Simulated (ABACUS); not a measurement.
# RbAu under changes of volume

One of the cells (34.410 Å³/atom); the others are scaled copies at fixed shape and fractional positions:

```xyz
2
Lattice="4.0980 0.0000 0.0000 0.0000 4.0980 0.0000 0.0000 0.0000 4.0980" Properties=species:S:1:pos:R:3 pbc="T T T"
Au    0.0000    0.0000    0.0000
Rb    2.0490    2.0490    2.0490
```

```yaml
Program: ABACUS 3.10.1
Functional: PBE
Potentials_or_basis: PseudoDojo NC SR 0.4.1 PBE standard
Cutoff: 1034 eV
Density_cutoff: 4136 eV
Basis: plane waves
k_mesh: 7 × 7 × 7
Occupations: fermi-dirac, width 0.05 eV
Spin: no spin polarisation
```

```csv
volume (Å³/atom),energy over the lowest point (meV/atom),pressure (GPa),gap on the mesh (eV)
32.345,26.83,2.2,1.07
33.034,18.46,1.7,1.08
33.722,11.88,1.3,1.09
34.410,?,?,?
35.098,3.36,0.7,1.12
35.786,1.10,0.4,1.13
36.475,0.00,0.1,1.15
```

What does the run at 34.410 Å³/atom give?

Energy over the lowest point 6.90 meV/atom; pressure 1.0 GPa; gap on the mesh 1.11 eV.

Worked out: A Birch-Murnaghan fit of order 3 (a polynomial in V^(-2/3)) to the other rows has its minimum at 36.86 Å³/atom, just outside them, with B0 = V·E''(V) = 12.2 GPa and B' = 4.7. It gives 6.90 meV/atom at 34.410 Å³/atom, against the run's 6.90, and -dE/dV = 1.0 GPa, against 1.0. A straight line through the other rows of the gap, of slope 0.659 eV per unit of ln V, gives 1.11 eV, against the run's 1.11.

Energies are extrapolated to zero smearing.

Caveats: spin-orbit coupling is left out, which moves the levels of the heavy elements; an odd mesh through Γ misses points on the zone boundary, where band edges often lie.

Timing: 6 timed runs behind this (PBE equation of state; inputs of 2 atoms) took 5.5 to 6.4 s of wall time each (median 6.4 s), on 4 MPI ranks of Intel Xeon Platinum 8488C (Sapphire Rapids). Launch command: `OMP_NUM_THREADS=1 mpirun -np 4 abacus > log`. The hosts were shared, so the times are rough.
